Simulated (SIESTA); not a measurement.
SnAs:

```xyz
2
Lattice="0.0000 2.8405 2.8405 2.8405 0.0000 2.8405 2.8405 2.8405 0.0000" Properties=species:S:1:pos:R:3 pbc="T T T"
Sn    0.0000    0.0000    0.0000
As    2.8405    2.8405    2.8405
```

| Quantity | Value |
| --- | --- |
| Program | SIESTA 5.4.2 |
| Task | relaxation of cell and atoms |
| Functional | AM05 |
| Potentials or basis | PseudoDojo 0.4 standard (PBEsol files) |
| Basis | DZP (energy shift 0.002 Ry) |
| Grid cutoff | 500 Ry |
| Energy shift | 0.002 Ry |
| k mesh | 8 × 8 × 8 |
| Occupations | fermi-dirac, width 0.05 eV |
| Spin | no spin polarisation |

At the start: pressure 4.1 GPa; volume 22.92 Å³/atom.

Problem. Where does the relaxation end?

Solution. Over 4 steps the energy falls by 15.1 meV/atom and the volume is 24.18 Å³/atom (+5.5 %); space group Fm-3m (No. 225, to 0.05 Å).

Step by step:
```csv
step,energy change (eV),largest force (eV/Å),pressure (GPa),volume (Å³)
1,0.0000,0.0000,4.07,45.84
2,-0.0128,0.0000,2.97,46.41
3,-0.0298,0.0000,0.41,48.07
4,-0.0302,0.0000,0.03,48.36
```

Final structure:
```
Sn As
1.0
     0.00109    2.89216    2.89216
     2.89216    0.00109    2.89216
     2.89216    2.89216    0.00109
Sn As
1 1
Direct
  0.00000 0.00000 0.00000
  0.50000 0.50000 0.50000
```

Caveat: semicore shells carry a single zeta, which can move pressures by several GPa and volumes by a few percent; the potentials were made for another functional, which shifts forces and pressure; the basis of atomic orbitals isn't converged, which shifts pressures, moduli and gaps.

Cost: the AM05 cell relaxation behind this (2 atoms in its input) took 2.6 min of wall time on one thread of Arm Neoverse V1. The host was shared with other jobs, which can slow a run.
